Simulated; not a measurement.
## InSb (P4/mmm), symmetry broken, then relaxed

These are results of DFT PBE, scalar-relativistic, plane waves, PAW, not measurements. Cutoff 420 eV, Γ-centred 12×6×6 k-points, Gaussian smearing of 0.15 eV. No spin polarisation. Energies are free energies at this smearing, counted from the undisturbed cell; pressure is positive in compression.

The starting cell (relaxed at this level; this form isn't the usual structure):

```
In Sb
1.0
     3.09093    0.00000    0.00000
     0.00000    6.18185    0.00000
     0.00000    0.00000    6.23391
In Sb
2 2
Cartesian
  0.0000 3.0909 0.0000
  0.0000 0.0000 0.0000
  0.0000 0.0000 3.1170
  0.0000 3.0909 3.1170
```

The atoms are displaced (Å, in the unstrained cell):

```
atom ux uy uz
 In1   0.049  -0.229  -0.331
 In2  -0.347   0.147   0.338
 Sb3   0.280   0.103   0.091
 Sb4   0.018  -0.021  -0.097
```

Cell and atoms are then relaxed.

Q: Does the relaxation return to the undisturbed structure?

A: No. It ends 19.7 meV/atom below it. The disturbance itself cost 76.5 meV/atom. The final space group reads Pmma (tolerance 0.05 Å) and the volume changes by -2.91 %.

Final structure:

```xyz
4
Lattice="3.1108 -0.0004 0.0000 -0.0008 6.0519 0.0000 -0.0001 0.0000 6.1428" Properties=species:S:1:pos:R:3 pbc="T T T"
In    0.7867    3.0233    0.0027
In    2.3183    6.0491    6.1401
Sb    2.9051    0.0022    3.0693
Sb    0.2097    3.0284    3.0735
```

The relaxation, step by step (energy from the first step; small jumps at an unchanged geometry come where the plane waves are selected anew for the new cell):

| step | ΔE (meV/atom) | largest force component (eV/Å) | pressure (GPa) |
| --- | --- | --- | --- |
| 1 | 0.0 | 0.972 | 1.50 |
| 2 | -68.9 | 0.102 | -0.43 |
| 3 | -74.3 | 0.084 | -0.02 |
| 4 | -82.0 | 0.075 | -0.07 |
| 5 | -87.7 | 0.086 | -0.17 |
| 6 | -93.3 | 0.062 | 0.01 |
| 7 | -96.3 | 0.005 | -0.05 |
| 8 | -96.4 | 0.001 | -0.01 |
| 9 | -96.2 | 0.001 | -0.01 |

Frames along the relaxation (Å, eV/Å):

```xyz
4
Lattice="3.091 0.000 0.000 0.000 6.182 0.000 0.000 0.000 6.234" Properties=species:S:1:pos:R:3:forces:R:3 pbc="T T T" step=1
In    0.049    2.862   -0.331    0.065    0.955    0.430
In   -0.347    0.147    0.338   -0.098   -0.972   -0.324
Sb    0.280    0.103    3.207   -0.061   -0.248    0.448
Sb    0.018    3.070    3.019    0.094    0.264   -0.553
4
Lattice="3.106 0.003 0.001 0.007 6.126 -0.028 0.001 -0.028 6.281" Properties=species:S:1:pos:R:3:forces:R:3 pbc="T T T" step=2
In    0.049    3.011   -0.257    0.015    0.052    0.062
In   -0.345   -0.033    0.260    0.002   -0.044   -0.102
Sb    0.223    0.040    3.299   -0.071   -0.051    0.028
Sb    0.081    3.080    2.951    0.054    0.044    0.012
4
Lattice="3.089 0.003 -0.001 0.007 6.130 -0.017 -0.001 -0.018 6.243" Properties=species:S:1:pos:R:3:forces:R:3 pbc="T T T" step=3
In    0.084    3.041   -0.181    0.036   -0.078    0.034
In   -0.366   -0.052    0.180   -0.015    0.084   -0.054
Sb    0.156    0.027    3.244   -0.061    0.004   -0.005
Sb    0.132    3.096    2.982    0.039   -0.011    0.025
4
Lattice="3.079 0.002 -0.006 0.004 6.172 -0.008 -0.012 -0.008 6.197" Properties=species:S:1:pos:R:3:forces:R:3 pbc="T T T" step=4
In    0.237    3.064   -0.050    0.075   -0.039    0.019
In   -0.475   -0.038    0.042   -0.044    0.041    0.004
Sb   -0.023    0.018    3.137   -0.005    0.024   -0.029
Sb    0.254    3.120    3.061   -0.026   -0.026    0.006
4
Lattice="3.093 0.002 -0.007 0.003 6.117 -0.004 -0.015 -0.004 6.192" Properties=species:S:1:pos:R:3:forces:R:3 pbc="T T T" step=5
In    0.410    3.036    0.032    0.086   -0.007   -0.012
In   -0.585   -0.026   -0.037   -0.053    0.010    0.025
Sb   -0.142    0.016    3.072    0.035    0.021   -0.002
Sb    0.306    3.087    3.121   -0.067   -0.024   -0.012
4
Lattice="3.102 0.001 -0.002 0.003 6.047 -0.001 -0.004 -0.001 6.184" Properties=species:S:1:pos:R:3:forces:R:3 pbc="T T T" step=6
In    0.605    3.002    0.063    0.062    0.016   -0.031
In   -0.688   -0.012   -0.063   -0.040   -0.011    0.028
Sb   -0.196    0.016    3.046    0.021   -0.001    0.012
Sb    0.278    3.040    3.138   -0.042   -0.004   -0.009
4
Lattice="3.111 -0.001 0.003 -0.003 6.057 0.000 0.007 0.000 6.142" Properties=species:S:1:pos:R:3:forces:R:3 pbc="T T T" step=7
In    0.784    3.021    0.014    0.000    0.003   -0.005
In   -0.804   -0.006   -0.014    0.005    0.000    0.005
Sb   -0.192    0.007    3.060   -0.005   -0.001    0.003
Sb    0.216    3.035    3.082   -0.001   -0.001   -0.003
4
Lattice="3.111 0.000 0.000 -0.001 6.052 0.000 0.000 0.000 6.143" Properties=species:S:1:pos:R:3:forces:R:3 pbc="T T T" step=8
In    0.787    3.023    0.003    0.001    0.000   -0.001
In   -0.792   -0.002   -0.003    0.001    0.000    0.001
Sb   -0.206    0.003    3.069   -0.001    0.000    0.001
Sb    0.210    3.028    3.073    0.000    0.000   -0.001
4
Lattice="3.111 0.000 0.000 -0.001 6.052 0.000 0.000 0.000 6.143" Properties=species:S:1:pos:R:3:forces:R:3 pbc="T T T" step=9
In    0.787    3.023    0.003    0.001    0.000   -0.001
In   -0.792   -0.002   -0.003    0.001    0.000    0.001
Sb   -0.206    0.003    3.069   -0.001    0.000    0.001
Sb    0.210    3.028    3.073    0.000    0.000   -0.001
```

Cost: 3 runs of about 4.7 core-minutes in all, on AMD EPYC 9R45 (Zen 5) (shared hosts).